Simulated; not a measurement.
TbP:

```xyz
2
Lattice="0.0000 2.8440 2.8440 2.8440 0.0000 2.8440 2.8440 2.8440 0.0000" Properties=species:S:1:pos:R:3 pbc="T T T"
Tb    0.0000    0.0000    0.0000
P     2.8440    2.8440    2.8440
```

A run of the program on this cell left the log below. Logs are shortened: lines on timing, memory, paths and dates and some standing lists are left out, and cuts for length are marked.

```text
Warning: RAYON_NUM_THREADS=2 ignored (pool sized by the plan → 2); use --threads N
Engine: dft, aarch64-unknown-linux-gnu
Pseudopotentials: kind: paw
Pseudopotential: Tb, paw, valence charge 19, recommended cutoff 500 eV (meta_gga), Tb.paw
Pseudopotential: P, paw, valence charge 5, recommended cutoff 500 eV (meta_gga), P.paw
Functional definition: r2SCAN
  parameter k0 = 0.174
  parameter k1 = 0.065
  parameter a1 = 4.9479
  exchange = r2scan_x(k0 = k0, k1 = k1, a1 = a1)
  correlation = r2scan_c
Crystal: 2 atoms, lattice volume = 46.006 Å³
Basis set: ecut = 500 eV, 1211 PW (Γ), exchange–correlation on 120×120×120 points (64 copies of the dense FFT grid, shifted against one another)
Bands: 19, of which v1, the nominal top of the filled ones, is band 12 counted from 1 (11 counted from 0)
Symmetry: 48 space group operations
Space group: Fm-3m (ITA 225), of the structure as read, at distance tolerance 3.6e-5 Å
Magnetic group: BNS 225.116 (UNI 1618), of the structure as read, at distance tolerance 3.6e-5 Å
k-points: 29 of 512
Non-local potential: Tb, projectors of the file, l = 0: 3, l = 1: 2, l = 2: 2, l = 3: 3
Non-local potential: P, projectors of the file, l = 0: 2, l = 1: 2, l = 2: 2
PAW form: soft (Blöchl's): semilocal exchange-correlation on the pseudo side does not see the compensation charge
PAW frozen core: Tb, regenerated for the run's functional (the file was generated under x = pbe(κ = 0.804, μ = 0.2195149727645171), c = pbe(β = 0.06672455060314922))
PAW frozen core: P, regenerated for the run's functional (the file was generated under x = pbe(κ = 0.804, μ = 0.2195149727645171), c = pbe(β = 0.06672455060314922))
PAW one-centre angular grid: Tb, 2702 points (default); XC on 160 Gauss nodes
PAW one-centre angular grid: P, 302 points (default); XC on 160 Gauss nodes
Initial density: superposition of atomic densities (chi_scale 0.1, normalization cell)
Starting moments: Σ|m| = 6 μB on 1 of 2 sites
Initial wavefunctions: pseudopotential atomic-orbital guess
Functional: x = r2scan, c = r2scan; τ floored in thin density (d = 2e-4 eV/Å³)
SCF iter   1: F=—  HF=-10718.333808 eV  |F-HF|=—  |Δ(HF+E_count)|=         —  Δρ=6.15e-2 (↑2.07e-2 ↓6.15e-2)  dr2=2.62e0  dr2_τ=7.72e-3  dr2_m=4.31e-1  M=6.011 μB ∫|m|=6.011 μB  β_m=1.00  ethr=3.10e-3  ⟨swp⟩=5.9  Hψ=5394  notcnv=0
Mixer restart at iter 1: flushing history
preconditioner: auto → Kerker (q_TF=auto, 2.448 Å⁻¹)  [metal: Δε(μ)=0.006 eV  Ē_g=12.003 eV  σ=0.050 eV  W_gap=0.03  n_scr=14 (ndim 8)  ℏωp=25.7 eV  f_vac=0.000  D(μ)=13.94/eV (n_scr^D=330)]
[... 107 lines left out ...]
Internal energy: -10719.639820 eV  (E = F + TS)
E sigma→0 (E₀):  -10719.643610 eV
Entropy (-TS):   -0.007580 eV (-3.790 meV/atom)
Fermi energy:    12.709028 eV
--- Per-component energies (eV) ---
  E_band       = 8.896631
  E_kinetic    = 432.142266
  E_local      = -2861.564235  (includes V_loc(G=0)·N_el)
  E_nonlocal   = 684.982256
  E_hartree    = 1158.879690
  E_xc         = -243.971369
  E_vxc        = -298.001021  (∫ρ·V_xc dr)
  E_paw        = -7306.497208  (= ΣΔE_a)
  E_vpaw       = -282.021775  (= ΣTr[D̂ρ^β])
  E_aug_tail   = -0.000001  (compensation charges beyond the density's cutoff)
  E_vtau       = 15.599676  (kinetic-family band-sum trace: ∫τ·v_τ [+ j·A + Jᵃ·Aᵃ] dr)
  E_ewald      = -2583.939203
  E_core_change = 0.327984  (= ΣΔE_core)
  E_smearing   = -0.007580  (= −TS)
  E_closure    = -0.000000  (closes the sum)
  Σ components = -10719.647400   (vs F -10719.647400, Δ=0.00e0)
--- Forces (eV/Å), atoms counted from 1 ---
  atom   1  Tb    -0.00000000     0.00000000    -0.00000000
  atom   2  P      0.00000000    -0.00000000     0.00000000
  max |Σ_I F_I| component: 1.68e-29 eV/Å
--- Stress (GPa, compression-positive) ---
        9.968743      -0.000000      -0.000000
       -0.000000       9.968743       0.000000
       -0.000000      -0.000000       9.968743
  P = ⅓ Tr σ = 9.9687 GPa (99.687 kbar)
--- Band table (eV; the first three rows and the last of 58) ---
  k-point 0 ↑: bands = ["-34.9504", "-10.7241", "-10.7241", "-10.7241", "1.2703", "7.5292", "7.5292", "7.5292", "7.7099", "7.7099", "7.7099", "8.8113", "13.2800", "13.2800", "13.2800", "14.0244", "14.0244", "14.0244", "14.6906"]
  k-point 1 ↑: bands = ["-34.9473", "-10.7881", "-10.7295", "-10.7295", "1.5199", "7.5225", "7.5431", "7.5431", "7.6997", "7.6997", "7.7104", "8.8171", "11.8867", "12.1842", "12.1842", "14.4004", "14.4004", "14.6822", "16.0706"]
  k-point 2 ↑: bands = ["-34.9397", "-10.9376", "-10.7426", "-10.7426", "2.1825", "7.5101", "7.5824", "7.5824", "7.6774", "7.6774", "7.7114", "8.8305", "10.0590", "11.0153", "11.0153", "15.2484", "15.2789", "15.2789", "18.2604"]
  k-point 28 ↓: bands = ["-31.7275", "-8.8044", "-8.8044", "-8.7033", "2.8796", "9.9820", "10.4401", "10.4401", "12.5744", "13.6980", "13.6980", "13.8217", "14.5946", "14.5946", "14.9041", "16.6369", "16.6369", "18.0046", "19.4837"]
--- Relaxed structure (4 steps of the walk, 4 accepted, 1 SCFs on fresh bases) ---
  F+E_penalty+E_count = -10719.64740016 eV   max|allowed force component| = 1.052e-29 eV/Å   (the final SCF, on the basis selected at the relaxed cell)
  cell:  # Å, volume = 41.7783 Å³
    - [-5.221949919554319e-34, 2.7540610933522705, 2.7540610933522705]
    - [2.7540610933522705, 1.7324264911845005e-33, 2.7540610933522705]
    - [2.7540610933522705, 2.7540610933522705, -1.145652293237849e-34]
  atoms:
    - { symbol: Tb, position: [-2.116220490930871e-35, 1.2697322945581407e-35, 2.9627086873033285e-35] }
    - { symbol: P, position: [0.49999999999999994, 0.49999999999999994, 0.49999999999999994] }
```

Question: What input gives this log?

Answer: Relaxation of cell and atoms with r2SCAN, collinear spin, ferromagnetic start. The files as run (others can give the same):

input.yaml
```yaml
crystal:
  lattice:
    - [0.0, 2.844, 2.844]
    - [2.844, 0.0, 2.844]
    - [2.844, 2.844, 0.0]
  atoms:
    - { symbol: Tb, position: [0.0, 0.0, 0.0], spin: 6.0 }
    - { symbol: P, position: [0.5, 0.5, 0.5] }
hamiltonian:
  xc: r2scan
  pseudopotentials: { kind: paw }
magnetization:
  spin_polarized: true
kpoints:
  mp_grid: { grid: [8, 8, 8] }
scf:
  occupations: { method: fermi_dirac, width: 0.05 }
output:
  forces: true
  stress: true
  eigenvalues: true
  write_density: true
  write_potential: true
  elf: true
  volumetric_format: npy
relax:
  f_tol: 0.01
  max_steps: 40
  cell: { stress_tol: 0.05, p_target: 10.0 }
```

Potentials or basis: built-in PAW.
Launch:
```sh
$ dft run input.yaml --threads 2 --pin off --max-ram 5632MiB --backend cpu --events-out ev --progress --plain --runs-dir out
```

Caveat: the magnetic or orbital state may not be the lowest; the plane-wave basis is chosen anew once the cell has moved, so the energies of steps on either side of that aren't comparable; spin-orbit coupling is left out, which moves the levels of the heavy elements; without U or exact exchange the f levels are misplaced, which can close gaps and shift moments and volumes; the PAW data sets come from PBE, with cores solved anew for the run's functional, which leaves a small shift of forces and pressure.

Time and hardware: the r2SCAN cell relaxation behind this (2 atoms in its input) needed 30 s on 2 threads of Arm Neoverse V1, with a peak memory of 0.5 GiB. The host was shared with other jobs. The program was a development build.
